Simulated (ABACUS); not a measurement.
MgRh:

```
Rh Mg
1.0
     3.09920    0.00000    0.00000
     0.00000    3.09920    0.00000
     0.00000    0.00000    3.09920
Rh Mg
1 1
Direct
  0.50000 0.50000 0.50000
  0.00000 0.00000 0.00000
```

| Quantity | Value |
| --- | --- |
| Program | ABACUS 3.10.1 |
| Task | single point |
| Functional | PBE |
| Potentials or basis | PseudoDojo NC SR 0.4.1 PBE standard |
| Cutoff | 1361 eV |
| Density cutoff | 5442 eV |
| Basis | DZP LCAO (the cutoffs set its grid) |
| k mesh | 9 × 9 × 9 |
| Occupations | fermi-dirac, width 0.05 eV |
| Spin | no spin polarisation |

On this cell: pressure 4.2 GPa; largest force zero by symmetry; band gap on the k mesh none (metal or under the smearing width).

The same run follows on a disturbed copy (atoms moved at random, drawn with an rms of 0.05 Å):

```xyz
2
Lattice="3.0992 0.0000 0.0000 0.0000 3.0992 0.0000 0.0000 0.0000 3.0992" Properties=species:S:1:pos:R:3 pbc="T T T"
Rh    1.5267    1.6441    1.5722
Mg    0.0273    0.0570   -0.0002
```

Question: What changes?

Answer: The energy (extrapolated to zero smearing) moves by +6.8 meV/atom; pressure 4.4 GPa; largest force 0.404 eV/Å; band gap on the k mesh none (metal or under the smearing width).

Forces in eV/Å, atoms in the order of the input:
```
Rh   0.304 -0.228 -0.138
Mg  -0.304  0.228  0.138
```

Stress tensor (GPa, compression positive):
```
 4.32 -0.18 -0.11
-0.18  4.37  0.08
-0.11  0.08  4.43
```

Caveats: the atomic orbitals were generated for these runs and aren't a published set; the basis of atomic orbitals isn't converged, which shifts pressures, moduli and gaps.

Of two timed runs behind this (PBE single point; inputs of 2 atoms), the shorter needed 5.1 s of wall time and the longer 11 s, on 4 MPI ranks of AMD EPYC 7B13 (Zen 3). Launch command: `OMP_NUM_THREADS=1 mpirun -np 4 abacus > log`. The hosts were shared with other jobs, which can slow a run.
